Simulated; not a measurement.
# Stress against strain in SnSb

```xyz
2
Lattice="2.1534 1.2433 3.5737 -2.1534 1.2433 3.5737 0.0000 -2.4865 3.5737" Properties=species:S:1:pos:R:3 pbc="T T T"
Sn    0.0000    0.0000    0.0000
Sb    0.0000    0.0000    5.3606
```

Atom numbers follow the list: Sn1, Sb2.

The cell is COD entry 9013158, as deposited and not checked against the literature; nothing was relaxed. It is an old determination, and later ones may differ.

Spin–orbit coupling is left out, though it moves levels of the heavy atoms by tenths of an eV or more.

All numbers below come from DFT, LDA, all-electron LAPW, scalar-relativistic.

The runs use a Γ-centred 12×12×12 k mesh, Fermi–Dirac smearing of 0.05 eV, basis error target 0.5 meV/atom, no spin polarisation.

The strain is applied along the Cartesian axes of the cell as listed (the other components stay zero). Fractional coordinates are held (clamped ions).

σ is the change of stress from the unstrained cell, whose pressure is -2.36 GPa (positive in compression); in σ tension is positive, so slopes are stress–strain coefficients at that pressure. In a metal the k mesh adds noise.

Only quantities that a quadratic follows smoothly over the whole series are listed; rougher ones are left out.

```csv
εzz,σzz (GPa),σxx (GPa)
-0.0200,-1.42,-0.93
0.0000,0.00,0.00
0.0100,0.72,0.39
0.0200,1.44,0.73
```

Question: Fit the series and read off the stiffness at zero strain.

Answer: Least-squares fits y = p0 + p1 x + p2 x² to the rows give σzz (GPa): p1 = 71.5, p2 = 23; σxx (GPa): p1 = 41.5, p2 = -250. So C33 = 72 GPa and C13 = 41 GPa, for these axes.

Question: One run, at εzz = -0.0100, is withheld. Predict its row.

Answer: The fits give -0.71, -0.44; the run gave -0.71, -0.44.

Run times: 5 timed runs behind this (inputs of 2 atoms) needed 62 to 72 s of wall time each (median 66 s), on one thread of Arm Neoverse V1 or Arm Neoverse V2. Launch command: `dft run input.yaml --threads 1 --pin off --max-ram 3072MiB --backend cpu --events-out ev --progress --plain --runs-dir out`. The hosts were shared, so the times are rough. The program was a development build.
